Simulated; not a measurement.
Input and command of a calculation (plane waves; scalar-relativistic PAW potentials unless the input names others):

```yaml
crystal:
  lattice:
    - [3.6439608356, 0.0, 0.0]
    - [0.0, 3.6439608356, 0.0]
    - [0.0, 0.0, 3.6439608356]
  atoms:
    - { symbol: "Y", position: [0.5, 0.5, 0.5] }
    - { symbol: Tl, position: [0.0, 0.0, 0.0] }
basis:
  ecutwfc: 420
kpoints:
  mp_grid: { grid: [12, 12, 12] }
hamiltonian:
  xc: pbe
  hubbard: { sites: [{ species: "Y", l: d, u_eff: 5.0 }], double_counting: fll }
scf:
  occupations: { method: gaussian, width: 0.1 }
  n_extra_bands: 16
output:
  forces: true
  eigenvalues: true
  stress: true
```

```bash
dft run input.yaml --threads 1 --pin off --max-ram 2560MiB --backend cpu --events-out ev --progress --plain --runs-dir out
```

Abridged log:
```
Y: projections on atomic orbitals take those of the free atom [Ar 3d10] 4s2 4p6 4d1 5s2, of charge +0.00 (hamiltonian.pseudopotentials.projection_atoms); the dataset's partial waves leave at most 3.7e-6 of an orbital's norm unspanned inside its sphere
Tl: projections on atomic orbitals take those of the free atom [Xe 4f14] 5d10 6s2 6p1, of charge +0.00 (hamiltonian.pseudopotentials.projection_atoms); the dataset's partial waves leave at most 3.0e-5 of an orbital's norm unspanned inside its sphere
scf.n_extra_bands = 16 over 12 filled bands (N_el = 24.0): the run solves 28 bands
Pseudopotentials: kind: paw
Pseudopotential: Y, paw, valence charge 11, recommended cutoff 420 eV (normal)
Pseudopotential: Tl, paw, valence charge 13, recommended cutoff 420 eV (normal)
Functional definition: PBE
Crystal: 2 atoms, lattice volume = 48.386 Å³
Basis set: ecut = 420 eV, 949 PW (Γ), exchange–correlation on 50×50×50 points (8 copies of the dense FFT grid, shifted against one another)
Bands: 28, of which v1, the nominal top of the filled ones, is band 12 counted from 1 (11 counted from 0)
Symmetry: 48 space group operations
Space group: Pm-3m (ITA 221), of the structure as read, at distance tolerance 3.6e-5 Å
k-points: 84 of 1728
Initial density: superposition of atomic densities (chi_scale 0.1, normalization cell, long waves kept (reshape's long-wave potential 0.00 eV rms))
Initial wavefunctions: pseudopotential atomic-orbital guess
Functional: x = pbe(κ = 0.804, μ = 0.21951497), c = pbe(β = 0.06672455)
SCF iter   1: F=—  HF=-15289.488948 eV  |F-HF|=—  |Δ(HF+E_count)|=         —  Δρ=3.78e-2  dr2=7.57e-1  ethr=3.10e-3  ⟨swp⟩=5.0  Hψ=10599  notcnv=0  defer=241
SCF iter   2: F=—  HF=-15289.387472 eV  |F-HF|=—  |Δ(HF+E_count)|=   1.01e-1  Δρ=1.97e-2  dr2=2.05e-1  ethr=3.10e-3  ⟨swp⟩=1.8  Hψ=3277  notcnv=0  defer=599
SCF iter   3: F=—  HF=-15289.399564 eV  |F-HF|=—  |Δ(HF+E_count)|=   1.21e-2  Δρ=4.20e-3  dr2=1.56e-2  ethr=8.55e-4  ⟨swp⟩=2.1  Hψ=2908  notcnv=0  defer=686
SCF iter   4: F=—  HF=-15289.398301 eV  |F-HF|=—  |Δ(HF+E_count)|=   1.26e-3  Δρ=2.00e-3  dr2=3.24e-3  ethr=6.49e-5  ⟨swp⟩=2.1  Hψ=3200  notcnv=0  defer=672
SCF iter   5: F=—  HF=-15289.397673 eV  |F-HF|=—  |Δ(HF+E_count)|=   6.28e-4  Δρ=6.10e-4  dr2=2.79e-4  ethr=1.35e-5  ⟨swp⟩=2.3  Hψ=2436  notcnv=0  defer=672
SCF iter   6: F=—  HF=-15289.397700 eV  |F-HF|=—  |Δ(HF+E_count)|=   2.68e-5  Δρ=1.21e-4  dr2=9.95e-6  ethr=1.16e-6  ⟨swp⟩=2.5  Hψ=2341  notcnv=0  defer=672
SCF iter   7: F=—  HF=-15289.397710 eV  |F-HF|=—  |Δ(HF+E_count)|=   1.01e-5  Δρ=2.34e-5  dr2=4.02e-7  ethr=4.15e-8  ⟨swp⟩=2.3  Hψ=3167  notcnv=0  defer=672
SCF iter   8: F=-15289.397710 eV  HF=-15289.397710 eV  |F-HF|=1.69e-9  |Δ(HF+E_count)|=   4.63e-7  Δρ=2.71e-6  dr2=2.60e-9  ethr=4.17e-10  ⟨swp⟩=9.8  Hψ=12637  notcnv=0
SCF 1 converged in 8 iterations: F = -15289.397710 eV  dr2 = 2.60e-9
SCF converged after 8 iterations
Free energy (F): -15289.397710 eV
Harris-Foulkes:  -15289.397710 eV  (|F-HF|=1.69e-9)
Internal energy: -15289.391695 eV  (E = F + TS)
E sigma→0 (E₀):  -15289.394702 eV
Entropy (-TS):   -0.006016 eV (-3.008 meV/atom)
Fermi energy:    14.528911 eV
--- Forces (eV/Å), atoms counted from 1 ---
  atom   1  Y      0.00000000     0.00000000     0.00000000
  atom   2  Tl     0.00000000     0.00000000     0.00000000
--- Stress (GPa, compression-positive) ---
       18.256932       0.000000       0.000000
        0.000000      18.256932       0.000000
        0.000000       0.000000      18.256932
  P = ⅓ Tr σ = 18.2569 GPa (182.569 kbar)
Occupation matrices written to <dir>
```

Apart from outputs, the input differs from a reference run on usual settings in hamiltonian.hubbard: not typed → {"sites": [{"species": "Y", "l": "d", "u_eff": 5.0}], "double_counting": "fll"}; scf.n_extra_bands: not typed → 16. The reference, at the same geometry (not necessarily relaxed), gave pressure 9.31 GPa, largest force 0.000 eV/Å, no gap on the mesh. This run converged in 8 SCF iterations (reference: 6) with an energy at zero smearing 2.0 eV/atom above the reference's (the Hamiltonian itself differs), pressure 18.26 GPa, largest force 0.000 eV/Å, no gap on the mesh.

It took 8 s on 1 thread of Arm Neoverse V1 (shared host), peak memory 0.41 GiB.